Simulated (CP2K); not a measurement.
Input of a CP2K 2026.2 run:

gaas_scf.inp

```
&GLOBAL
  PROJECT gaas_scf
  RUN_TYPE ENERGY_FORCE
  PRINT_LEVEL LOW
&END GLOBAL
&FORCE_EVAL
  METHOD QS
  STRESS_TENSOR ANALYTICAL
  &DFT
    BASIS_SET_FILE_NAME BASIS_MOLOPT_UZH
    POTENTIAL_FILE_NAME POTENTIAL_UZH
    &MGRID
      CUTOFF 450
      REL_CUTOFF 60
      NGRIDS 5
    &END MGRID
    &QS
      METHOD GPW
      EPS_DEFAULT 1.0E-10
    &END QS
    &KPOINTS
      SCHEME MONKHORST-PACK 8 8 8
      GAMMA_CENTERED T
      SYMMETRY T
      SYMMETRY_BACKEND SPGLIB
    &END KPOINTS
    &SCF
      SCF_GUESS ATOMIC
      EPS_SCF 1.0E-6
      MAX_SCF 100
      ADDED_MOS 10
      CHOLESKY OFF
      EPS_EIGVAL 1.0E-7
      &DIAGONALIZATION ON
        ALGORITHM STANDARD
      &END DIAGONALIZATION
      &MIXING ON
        METHOD BROYDEN_MIXING
        ALPHA 0.4
        BETA 1.5
        NBUFFER 8
      &END MIXING
      &SMEAR ON
        METHOD FERMI_DIRAC
        ELECTRONIC_TEMPERATURE 580.23
      &END SMEAR
    &END SCF
    &XC
      &XC_FUNCTIONAL
        &GGA_X_PBE
        &END GGA_X_PBE
        &GGA_C_PBE
        &END GGA_C_PBE
      &END XC_FUNCTIONAL
    &END XC
    &PRINT
      &KPOINTS ON
      &END KPOINTS
      &MULLIKEN ON
      &END MULLIKEN
      &MO ON
        ENERGIES T
        OCCUPATION_NUMBERS T
        &EACH
          QS_SCF 0
        &END EACH
        ADD_LAST NUMERIC
      &END MO
      &LOWDIN ON
      &END LOWDIN
      &HIRSHFELD ON
        SHAPE_FUNCTION DENSITY
      &END HIRSHFELD
    &END PRINT
  &END DFT
  &SUBSYS
    &CELL
      A 3.9977696088 0.0000000000 0.0000000000
      B 1.9988848044 3.4621700397 0.0000000000
      C 1.9988848044 1.1540566799 3.2641652169
      PERIODIC XYZ
    &END CELL
    &COORD
      SCALED
      As  0.7500000000 0.7500000000 0.7500000000
      Ga  0.0000000000 0.0000000000 0.0000000000
    &END COORD
    &KIND As
      BASIS_SET TZVP-MOLOPT-PBE-GTH-q5
      POTENTIAL GTH-PBE-q5
    &END KIND
    &KIND Ga
      BASIS_SET TZVP-MOLOPT-PBE-GTH-q13
      POTENTIAL GTH-PBE-q13
    &END KIND
    &PRINT
      &ATOMIC_COORDINATES ON
      &END ATOMIC_COORDINATES
      &CELL ON
      &END CELL
    &END PRINT
  &END SUBSYS
  &PRINT
    &FORCES ON
    &END FORCES
    &STRESS_TENSOR ON
    &END STRESS_TENSOR
  &END PRINT
&END FORCE_EVAL
```

Potentials or basis: POTENTIAL_UZH As GTH-PBE-q5, Ga GTH-PBE-q13; TZVP-MOLOPT-PBE-GTH basis.

The run is started by

```console
$ OMP_NUM_THREADS=1 cp2k.psmp -i gaas_scf.inp -o gaas_scf.out
```

Problem. Predict the Mulliken charges.

Solution. As +0.34; Ga -0.34 e.

Problem. What does it give for the pressure?

Solution. 4.0 GPa.

Caveat: the basis of atomic orbitals isn't converged, which shifts pressures, moduli and gaps; the run breaks the cell's symmetry a little.

**Experimental background.**

“Evidence of valence band perturbations in GaAsN/GaAs(001): A combined variable-angle spectroscopic ellipsometry and modulated photoreflectance investigation”, 2008, arxiv:0805.2212 reports, for a bulk crystal of GaAs at 300 K: band gap 1.412 ± 0.01 eV (direct).

A measured gap of GaAs is 1.412 eV (direct; 300 K; “Evidence of valence band perturbations in GaAsN/GaAs(001): A combined variable-angle spectroscopic ellipsometry and modulated photoreflectance investigation”, 2008, arxiv:0805.2212); the calculated 0.48 eV misses it by -0.93 eV. 3 values of this kind are on record (1.412 to 1.51 eV); this one was drawn at random among those near their median, those with a stated uncertainty first. Spin-orbit coupling on As, Ga is left out. The value is that of PBE in an atomic basis (POTENTIAL_UZH As GTH-PBE-q5, Ga GTH-PBE-q13; TZVP-MOLOPT-PBE-GTH basis), whose error adds to the functional's, on a finite k mesh, which can miss the band edges, without temperature or zero-point motion. Semilocal functionals fall short of measured gaps as a rule.

Cost: the PBE single point behind this (2 atoms in its input) took 44 s of wall time on one thread of Arm Neoverse V1. The host was shared, so the time is rough.
